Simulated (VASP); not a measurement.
Here is a VASP 6.6.1 calculation.

The input INCAR:

```
  PREC = Accurate
  ENCUT = 500
  EDIFF = 1E-6
  ISMEAR = 0
  SIGMA = 0.02
  LREAL = False
  LASPH = True
  NELM = 100
  ALGO = Normal
  ISIF = 2
  LWAVE = False
  LCHARG = True
  GGA = PE
  LELF = True
  LVHAR = True
  NBANDS = 17
```

Contents of KPOINTS:

```
Automatic mesh
0
Gamma
  3 3 3
```

POSCAR

```
SnS
1.0
    0.0000000000      3.2651420000      3.2651420000
    3.2651420000      0.0000000000      3.2651420000
    3.2651420000      3.2651420000      0.0000000000
Sn S
1 1
Direct
    0.0000000000      0.0000000000      0.0000000000
    0.2500000000      0.2500000000      0.2500000000
```

Potentials or basis: VASP PAW PBE potentials, release 64 (Sn_d_GW, S_GW).

Launch:

```sh
$ cat potpaw_PBE.64/Sn_d_GW/POTCAR potpaw_PBE.64/S_GW/POTCAR > POTCAR
$ mpirun -np 1 vasp_std > vasp.out
```

(1) What does it give for the band gap on the k mesh?

(2) Estimate the pressure.

## Answers

(1) 0.96 eV, indirect (least direct gap 1.17 eV).

(2) -0.8 GPa.

Caveat: the k mesh is coarse (spacing up to 0.56 Å⁻¹), so the values aren't converged; spin-orbit coupling is left out, which moves the levels of the heavy elements; an odd mesh through Γ misses points on the zone boundary, where band edges often lie.

Time and hardware: the PBE single point behind this (2 atoms in its input) took 12 s of wall time on one MPI rank of Intel Xeon Platinum 8375C (Ice Lake). The host was shared with other jobs, which can slow a run.
